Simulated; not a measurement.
## MgSe, one cell by several methods

```
CELL_PARAMETERS angstrom
4.22147 0.00000 0.00000
-2.11073 3.65590 0.00000
0.00000 0.00000 6.68038
ATOMIC_POSITIONS crystal
Mg 0.66667 0.33333 0.49831
Mg 0.33333 0.66667 0.99831
Se 0.66667 0.33333 0.87669
Se 0.33333 0.66667 0.37669
```

Atom numbers follow the list: Mg1, Mg2, Se3, Se4.

The cell is the one relaxed in the Materials Project (mp-1018040), not relaxed further here; entries there can be hypothetical. The listed cell was then made from it by scaling, straining or moving an atom.

All numbers are computed: DFT, PBEsol, PAW with the program's default frozen-core files, scalar-relativistic; DFT, PBEsol, all-electron LAPW, scalar-relativistic.

For PAW: a Γ-centred 7×7×4 k mesh, Fermi–Dirac smearing of 0.01 eV, cutoff 420 eV, no spin polarisation; the PAW files were made with PBE, and the program remakes their frozen cores for this functional. LAPW targets a basis error of 0.5 meV/atom. The runs share mesh, smearing and spin set-up. Plane-wave (PAW) pressures include the program's estimate of the Pulay term.

Stress and pressure are positive in compression.

PAW results:

```tsv
quantity	PAW
pressure (GPa)	0.74
stress xx (GPa)	0.17
stress zz (GPa)	1.89
force on Mg1, z (eV/Å)	-0.175
force on Se3, z (eV/Å)	0.175
band gap (eV)	2.568
```

Problem. What does LAPW (all electrons) give for the same quantities?

Solution. 
```json
{"quantity": "pressure (GPa)", "LAPW": "0.73"}
{"quantity": "stress xx (GPa)", "LAPW": "0.16"}
{"quantity": "stress zz (GPa)", "LAPW": "1.88"}
{"quantity": "force on Mg1, z (eV/Å)", "LAPW": "-0.174"}
{"quantity": "force on Se3, z (eV/Å)", "LAPW": "0.174"}
{"quantity": "band gap (eV)", "LAPW": "2.569"}
```

Run times: of two timed runs behind this (inputs of 4 atoms), the shorter took 8.4 s of wall time and the longer 54 s, on one thread of Arm Neoverse V2. Launch command: `dft run input.yaml --threads 1 --pin off --max-ram 6144MiB --backend cpu --events-out ev --progress --plain --runs-dir out`. The hosts were shared, so the times are rough. The program was a development build.
